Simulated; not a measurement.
Geometry optimisation: input, command and trajectory.

```yaml
crystal:
  lattice:
    - [3.0752445794, 0.0, 0.0]
    - [-1.5376222897, 2.6632399286, 0.0]
    - [0.0, 0.0, 4.7535550025]
  atoms:
    - { symbol: Nb, position: [0.6666666667, 0.3333333333, 0.2513211187] }
    - { symbol: Nb, position: [0.3333333333, 0.6666666667, 0.7486788813] }
    - { symbol: "N", position: [0.0, 0.0, 0.5] }
basis:
  ecutwfc: 420
kpoints:
  mp_grid: { grid: [18, 18, 10] }
hamiltonian:
  xc: pbe
scf:
  occupations: { method: gaussian, width: 0.1 }
output:
  forces: true
  stress: true
  eigenvalues: true
relax:
  adjacent_minimum: "off"
  f_tol: 0.01
  max_steps: 30
  cell: { stress_tol: 0.1, fix: [volume] }
```

```bash
dft run input.yaml --threads 1 --pin off --max-ram 2560MiB --backend cpu --events-out ev --progress --plain --runs-dir out
```

All numbers below come from an electronic-structure code, DFT PBE, scalar-relativistic, plane waves, PAW.

The volume is held at 0.94 times that of the relaxed cell.

Of 5 frames 4 are shown, positions in Å and forces in eV/Å; the SCF threshold varies from step to step. Steps run on the plane waves of an earlier cell, with a Pulay correction in the pressure. The basis is chosen afresh for the last frame, the zero of the energies, and at times for earlier ones too; energy and pressure step there, also at an unchanged geometry.

```xyz
3
Lattice="3.0752 0.0000 0.0000 -1.5376 2.6632 0.0000 0.0000 0.0000 4.7536" Properties=species:S:1:pos:R:3:forces:R:3 pbc="T T T" step=1 free_energy_over_end_meV_per_atom=0.81 pressure_GPa=17.14
Nb    1.5376    0.8877    1.1947    0.0000    0.0000   -0.2580
Nb    0.0000    1.7755    3.5589    0.0000    0.0000    0.2580
N     0.0000    0.0000    2.3768    0.0000    0.0000    0.0000
3
Lattice="3.0794 0.0000 0.0000 -1.5397 2.6668 0.0000 0.0000 0.0000 4.7407" Properties=species:S:1:pos:R:3:forces:R:3 pbc="T T T" step=2 free_energy_over_end_meV_per_atom=0.71 pressure_GPa=16.14
Nb    1.5397    0.8890    1.1761    0.0000    0.0000    0.1933
Nb    0.0000    1.7779    3.5646    0.0000    0.0000   -0.1933
N     0.0000    0.0000    2.3704    0.0000    0.0000    0.0000
3
Lattice="3.0702 0.0000 0.0000 -1.5351 2.6589 0.0000 0.0000 0.0000 4.7692" Properties=species:S:1:pos:R:3:forces:R:3 pbc="T T T" step=3 free_energy_over_end_meV_per_atom=0.04 pressure_GPa=16.43
Nb    1.5351    0.8863    1.1878    0.0000    0.0000    0.0142
Nb    0.0000    1.7726    3.5813    0.0000    0.0000   -0.0142
N     0.0000    0.0000    2.3846    0.0000    0.0000    0.0000
3
Lattice="3.0728 0.0000 0.0000 -1.5364 2.6611 0.0000 0.0000 0.0000 4.7612" Properties=species:S:1:pos:R:3:forces:R:3 pbc="T T T" step=5 free_energy_over_end_meV_per_atom=0.00 pressure_GPa=16.48
Nb    1.5364    0.8870    1.1868    0.0000    0.0000    0.0035
Nb    0.0000    1.7741    3.5744    0.0000    0.0000   -0.0035
N     0.0000    0.0000    2.3806    0.0000    0.0000    0.0000
```

The run took 94 s on 1 thread of Intel(R) Xeon(R) Processor @ 2.70GHz, on a shared host, peak memory 0.53 GiB.